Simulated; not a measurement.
An 8-atom cell of LiNbO2 (P6_3/mmc) from a materials database at its r2SCAN geometry, run in a PAW code at 3 levels of theory. No magnetic order and no zero-point or thermal motion.

The PBE+SOC input:
```yaml
crystal:
  lattice:
    - [2.9032350233, 0.0, 0.0]
    - [-1.4516175117, 2.5142752834, 0.0]
    - [0.0, 0.0, 10.4352469325]
  atoms:
    - { symbol: Li, position: [0.0, 0.0, 0.0] }
    - { symbol: Li, position: [0.0, 0.0, 0.5] }
    - { symbol: Nb, position: [0.3333333333, 0.6666666667, 0.75] }
    - { symbol: Nb, position: [0.6666666667, 0.3333333333, 0.25] }
    - { symbol: O, position: [0.3333333333, 0.6666666667, 0.1231797363] }
    - { symbol: O, position: [0.3333333333, 0.6666666667, 0.3768202637] }
    - { symbol: O, position: [0.6666666667, 0.3333333333, 0.6231797363] }
    - { symbol: O, position: [0.6666666667, 0.3333333333, 0.8768202637] }
kpoints:
  mp_grid: { grid: [12, 12, 4] }
  band_path:
    path:
      - [0.0, 0.0, 0.0]
      - [0.5, 0.0, 0.0]
      - [0.3333333333, 0.3333333333, 0.0]
      - [0.0, 0.0, 0.5]
      - [0.5, 0.0, 0.5]
      - [0.3333333333, 0.3333333333, 0.5]
    npoints: 1
hamiltonian:
  xc: pbe
scf:
  occupations: { method: fixed }
  n_extra_bands: 12
magnetization:
  noncollinear: true
  spin_orbit: true
output:
  forces: true
  stress: true
  eigenvalues: true
```

Main results, then, where recorded, the levels near the gap in eV from the Fermi energy (columns number the bands from 0), one row a point of the path (Γ, M, K, A, L, H):
```
Crystal: 8 atoms, lattice volume = 76.172 Å³
Symmetry: 24 space group operations + 24 with time reversal
Magnetic group: BNS 194.264 (UNI 1494)
```
```
Basis set: ecut = 420 eV, 1463 PW (Γ)
Bands: 68, of which v1, the nominal top of the filled ones, is band 56 counted from 1 (55 counted from 0)
k-points: 57 of 576
Free energy (F): -11794.918224 eV
Fermi energy:    13.552731 eV
--- Forces (eV/Å), atoms counted from 1 ---
  atom   1  Li      0.00000      0.00000      0.00000
  atom   2  Li      0.00000      0.00000      0.00000
  atom   3  Nb      0.00000      0.00000      0.00000
  atom   4  Nb      0.00000      0.00000      0.00000
  atom   5  O       0.00000      0.00000    -0.13371
  atom   6  O       0.00000      0.00000      0.13371
  atom   7  O       0.00000      0.00000    -0.13371
  atom   8  O       0.00000      0.00000      0.13371
--- Stress (GPa, compression-positive) ---
        3.982389       0.000000       0.000000
        0.000000       3.982389       0.000000
        0.000000       0.000000       3.855535
  P = ⅓ Tr σ = 3.9401 GPa (39.401 kbar)
```
```tsv
band_50	band_51	band_52	band_53	band_54	band_55	band_56	band_57	band_58	band_59	band_60	band_61
-3.649	-3.649	-0.431	-0.431	0.000	0.000	1.606	1.606	1.690	1.690	1.715	1.715
-4.071	-4.071	-1.247	-1.247	-0.965	-0.965	2.663	2.663	3.430	3.430	3.507	3.507
-4.447	-4.447	-0.617	-0.617	-0.543	-0.543	2.132	2.132	2.135	2.135	3.931	3.931
-4.353	-4.353	-0.171	-0.171	-0.171	-0.171	1.648	1.648	1.648	1.648	1.757	1.757
-4.215	-4.215	-1.112	-1.112	-1.112	-1.112	2.986	2.986	2.986	2.986	3.558	3.558
-4.787	-4.787	-0.613	-0.613	-0.548	-0.548	2.137	2.137	2.141	2.141	3.921	3.921
```

With PBE+SOC the gap is 1.61 eV and direct, at Γ.

Task: In the first input these blocks are replaced (the band path and keys that only write files left aside):
```yaml
crystal:
  host: atoms
kpoints:
  mp_grid: { grid: [6, 6, 2] }
hamiltonian:
  xc:
    exchange: pbe
    correlation: pbe
    exx: { coeff: inverse_dielectric }
scf:
  occupations: { method: fixed }
  n_extra_bands: 6
```
(magnetization left out)
What comes out?

Result:
```
ε∞ on k-mesh 6×6×4 of a primitive cell: xx 10.9781, yy 10.9781, zz 3.8230; 3/Tr ε∞, of that cell with its empty space = 0.11637255906833324
Basis set: ecut = 420 eV, 1463 PW (Γ)
Bands: 34, of which v1, the nominal top of the filled ones, is band 28 counted from 1 (27 counted from 0)
k-points: 14 of 72
hybrid outer 1: dexx = +4.382e-3 eV, tail = 5.52e-6 eV
hybrid outer 2: dexx = +5.021e-8 eV, tail = 8.52e-9 eV, Δε = 7.87e-4 eV, ΔF = 2.96e-3 eV/Å
Free energy (F): -11794.441686 eV
Fermi energy:    13.173395 eV
--- Forces (eV/Å), atoms counted from 1 ---
  atom   1  Li      0.00000      0.00000      0.00000
  atom   2  Li      0.00000      0.00000      0.00000
  atom   3  Nb      0.00000      0.00000      0.00000
  atom   4  Nb      0.00000      0.00000      0.00000
  atom   5  O       0.00000      0.00000      0.09540
  atom   6  O       0.00000      0.00000    -0.09540
  atom   7  O       0.00000      0.00000      0.09540
  atom   8  O       0.00000      0.00000    -0.09540
--- Stress (GPa, compression-positive) ---
        0.479512       0.000000       0.000000
        0.000000       0.479512       0.000000
        0.000000       0.000000       0.397871
  P = ⅓ Tr σ = 0.4523 GPa (4.523 kbar)
```
```tsv
band_25	band_26	band_27	band_28	band_29	band_30
-3.988	-0.450	0.000	2.315	2.315	2.407
-4.413	-1.353	-1.056	3.496	4.252	4.282
-4.822	-0.630	-0.594	2.747	2.747	4.822
-4.692	-0.182	-0.182	2.361	2.361	2.361
-4.563	-1.209	-1.209	3.827	3.827	4.301
-5.178	-0.612	-0.612	2.752	2.752	4.807
```
DDH-PBE0 gives a direct gap of 2.32 eV at Γ. The mean stress, +0.5 GPa, is small, and the program warns that its thresholds are loose for a hybrid's stress.

PBE0. Against the first input these blocks differ (the band path and keys that only write files left aside):
```yaml
kpoints:
  mp_grid: { grid: [6, 6, 2] }
hamiltonian:
  xc: pbe0
scf:
  occupations: { method: fixed }
  n_extra_bands: 6
```
(magnetization left out)

```
Basis set: ecut = 420 eV, 1463 PW (Γ)
Bands: 34, of which v1, the nominal top of the filled ones, is band 28 counted from 1 (27 counted from 0)
k-points: 14 of 72
hybrid outer 1: dexx = +4.084e-2 eV, tail = 6.16e-5 eV
hybrid outer 2: dexx = +6.554e-6 eV, tail = 2.52e-8 eV, Δε = 3.86e-3 eV, ΔF = 1.23e-2 eV/Å
Free energy (F): -11796.327223 eV
Fermi energy:    12.716265 eV
--- Forces (eV/Å), atoms counted from 1 ---
  atom   1  Li      0.00000      0.00000      0.00000
  atom   2  Li      0.00000      0.00000      0.00000
  atom   3  Nb      0.00000      0.00000      0.00000
  atom   4  Nb      0.00000      0.00000      0.00000
  atom   5  O       0.00000      0.00000      0.34599
  atom   6  O       0.00000      0.00000    -0.34599
  atom   7  O       0.00000      0.00000      0.34599
  atom   8  O       0.00000      0.00000    -0.34599
--- Stress (GPa, compression-positive) ---
       -3.412553       0.000000       0.000000
        0.000000      -3.412553       0.000000
        0.000000       0.000000      -3.444536
  P = ⅓ Tr σ = -3.4232 GPa (-34.232 kbar)
```
```tsv
band_25	band_26	band_27	band_28	band_29	band_30
-4.375	-0.467	0.000	3.107	3.107	3.207
-4.798	-1.456	-1.144	4.482	5.140	5.164
-5.236	-0.648	-0.608	3.480	3.480	5.775
-5.058	-0.193	-0.193	3.157	3.157	3.157
-4.954	-1.303	-1.303	4.813	4.813	5.193
-5.602	-0.628	-0.628	3.485	3.485	5.758
```

With PBE0 the gap is 3.11 eV and direct, at Γ. The mean pressure at these positions is -3.4 GPa, compression counted positive. (The program warns that its thresholds are loose for a hybrid's stress.)

Small level splittings and stresses of the hybrids carry the error of their coarser meshes.

Totals of different functionals, or with and without spin-orbit coupling, can't be compared.

Only the levels marked +SOC include spin-orbit coupling.

The meshes of the hybrids are coarse, so their gaps aren't converged to the digits shown.

Time and hardware: 7 timed runs behind this (inputs of 8 atoms) needed 2.8 to 52 s of wall time each (median 13 s), on 4 threads of Intel Xeon 6975P-C (Granite Rapids). Among them: PBE band structure, 2.8 s; PBE relaxation, 8.6 s; r2SCAN relaxation, 13 s; PBE0 single point, 34 s. Launch command: `dft run input.yaml --threads 4 --pin off --max-ram 7372MiB --backend cpu --events-out ev --progress --plain --runs-dir out`. The times give a sense of scale, and aren't a controlled comparison. The machines were shared, and the program was a development build.
